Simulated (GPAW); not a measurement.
Runs of GPAW 26.7.0 on CuCl. It takes space group P6_3mc (No. 186, hexagonal). The conventional cell has a = 3.910 Å, b = 3.910 Å, c = 6.420 Å, α = 90.00°, β = 90.00°, γ = 120.00°. Around Cu (site symmetry 3m) lie 4 Cl at 2.38 to 2.47 Å. Cl (site symmetry 3m) is surrounded by 4 Cu at 2.38 to 2.47 Å. 

| task | level | potentials or basis | U | k mesh | band path | band points | gap on the mesh (eV) | pressure (GPa) | largest force (eV/Å) |
| --- | --- | --- | --- | --- | --- | --- | --- | --- | --- |
| band structure | PBEsol+U | PAW data sets generated in the run's folder for this functional, pw | Cu d U = 6 eV | 7 × 7 × 4 | GMKGALHA,LM,KH | 80 | 1.62 | -3.9 | 0.08 |
| band structure | PBEsol | PAW data sets generated in the run's folder for this functional, pw | - | 7 × 7 × 4 | GMKGALHA,LM,KH | 80 | 0.34 | -5.5 | 0.04 |
| band structure | PBEsol+U | PAW data sets generated in the run's folder for this functional, pw | Cu d U = 1 eV | 7 × 7 × 4 | GMKGALHA,LM,KH | 80 | (a) | -5.2 | (c) |
| band structure | PBEsol+U | PAW data sets generated in the run's folder for this functional, pw | Cu d U = 4 eV | 7 × 7 × 4 | GMKGALHA,LM,KH | 80 | 1.19 | -4.4 | (b) |
| band structure | PBEsol+U | PAW data sets generated in the run's folder for this functional, pw | Cu d U = 3 eV | 7 × 7 × 4 | GMKGALHA,LM,KH | 80 | 0.97 | -4.6 | 0.06 |
| band structure | PBEsol+U | PAW data sets generated in the run's folder for this functional, pw | Cu d U = 8 eV | 7 × 7 × 4 | GMKGALHA,LM,KH | 80 | 2.04 | -3.4 | 0.09 |
| band structure | PBEsol+U | PAW data sets generated in the run's folder for this functional, pw | Cu d U = 2 eV | 7 × 7 × 4 | GMKGALHA,LM,KH | 80 | 0.75 | -4.9 | 0.06 |

Alike in all rows: no spin polarisation; cell as given; cutoff (eV) 600; smearing fermi-dirac 0.05 eV.

**Question.** Fill in the values left out.

**Answer.** (a) 0.54; (b) 0.07; (c) 0.05.

Caveats: with these Cu and Au data sets, volumes or pressures lay over 1.5 % or 2 GPa off other programs in two to four cells of ten.

Wall-clock times with 4 atoms in the input: PBEsol+U band structure (6 runs), 4.6 to 5.4 min each; PBEsol band structure, 5.7 min. They ran on one thread of Intel Xeon at 2.5 GHz (Skylake/Cascade Lake). Each time covers all that its run computed. The hosts were shared, so the times are rough.
